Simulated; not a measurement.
This script for the DFT code, driven from Python starts 4 runs on LaFeO₃, space group Pm-3m. What input does the engine get in each?

`plus_u_lafeo3.py`
```python
"""How the states of LaFeO3 follow the Hubbard U."""

import warnings

import dft as az
import numpy as np


def count_gap(report):
    # lowest empty less highest filled band, counting bands; zero where they overlap
    return max(report.get("gap_by_band_count_ev") or 0.0, 0.0)

warnings.simplefilter("ignore", az.DeckWarning)

lattice = az.Lattice.of(
    (3.89, 0.0, 0.0),
    (0.0, 3.89, 0.0),
    (0.0, 0.0, 3.89),
)
sites = [
    ("La", (0.0, 0.0, 0.0)),
    ("Fe", (0.5, 0.5, 0.5)),
    ("O", (0.5, 0.5, 0.0)),
    ("O", (0.0, 0.5, 0.5)),
    ("O", (0.5, 0.0, 0.5)),
]
xtal = az.Crystal(lattice=lattice)
for symbol, position in sites:
    xtal = xtal.atom(symbol, position)
xtal = xtal.moments(Fe=3.5)

calc = (
    xtal.calculation()
    .spin("collinear")  # spin-polarised run
    .occupations("Fermi-Dirac", width=100 * az.meV)  # smearing steadies the SCF of a metal
    .kpoints(7, center="gamma")  # the mesh must be finer for metals
    .functional("lda")
    .band_table()
)
rows = []
for u in [0.0, 2.0, 4.0, 6.0]:
    data = calc.hubbard("Fe", "d", u_eff=u).run(threads=1, backend="cpu").report
    shell = data["hubbard"]["n_scf"]
    rows.append((u, count_gap(data), sum(shell) / len(shell), max(abs(m) for m in data["site_moments_mub"]), data["n_iterations"]))
print("      U_eff eV  gap by band count eV  Fe d occupation (projector)  largest moment muB      iterations")
for row in rows:
    print(f"{str(row[0]):>14s}  {row[1]:20.3f}  {row[2]:27.4f}  {row[3]:18.3f}  {row[4]:14d}")
```

Run 1:
```yaml
crystal:
  lattice:
    - [3.89, 0.0, 0.0]
    - [0.0, 3.89, 0.0]
    - [0.0, 0.0, 3.89]
  atoms:
    - { symbol: La, position: [0.0, 0.0, 0.0] }
    - { symbol: Fe, position: [0.5, 0.5, 0.5] }
    - { symbol: O, position: [0.5, 0.5, 0.0] }
    - { symbol: O, position: [0.0, 0.5, 0.5] }
    - { symbol: O, position: [0.5, 0.0, 0.5] }
kpoints:
  mp_grid:
    grid: [7, 7, 7]
    shift: [0.0, 0.0, 0.0]
hamiltonian:
  xc: lda
  hubbard:
    - { species: Fe, l: d, u_eff: 0.0 }
magnetization:
  spin_polarized: true
  per_species:
    Fe: 3.5
scf:
  occupations:
    method: fermi_dirac
    width: 0.1
output:
  eigenvalues: true
```

Run 2, against run 1:
```diff
-    - { species: Fe, l: d, u_eff: 0.0 }
+    - { species: Fe, l: d, u_eff: 2.0 }
```

Run 3, against run 1:
```diff
-    - { species: Fe, l: d, u_eff: 0.0 }
+    - { species: Fe, l: d, u_eff: 4.0 }
```

Run 4, against run 1:
```diff
-    - { species: Fe, l: d, u_eff: 0.0 }
+    - { species: Fe, l: d, u_eff: 6.0 }
```

Running `python plus_u_lafeo3.py` prints:
```text
      U_eff eV  gap by band count eV  Fe d occupation (projector)  largest moment muB      iterations
           0.0                 0.000                       6.2741               2.467              12
           2.0                 0.000                       6.1474               3.083              17
           4.0                 0.000                       5.9447               3.648               2
           6.0                 0.489                       5.7783               3.934              15
```

From U = 0 to 6 eV the largest site moment goes from 2.47 to 3.93 μB.

What to keep in mind:
- The magnetic order follows from the starting moments and needn't be the lowest.
- A gap by band count of zero or less means overlapping bands, a metal.
- With one magnetic atom the cell can hold only ferromagnetic order.
- The starting cell is as deposited in a crystallographic database; the results hold for this polymorph, which needn't be the stable one.
- Levels are Kohn-Sham eigenvalues on this mesh, without spin-orbit coupling.
- Shell occupations and the effect of U depend on the projectors; a run with no .spin step is spin-unpolarised, and each U may end in a state that isn't the lowest.
- The script silences the warnings on its input, which a real study should read.
- It ran for 2.5 min on 1 thread of Arm Neoverse V1, on a shared host, peak memory 0.81 GiB.

(A comment or docstring line of the script was reworded after the run, the code is as it ran.)
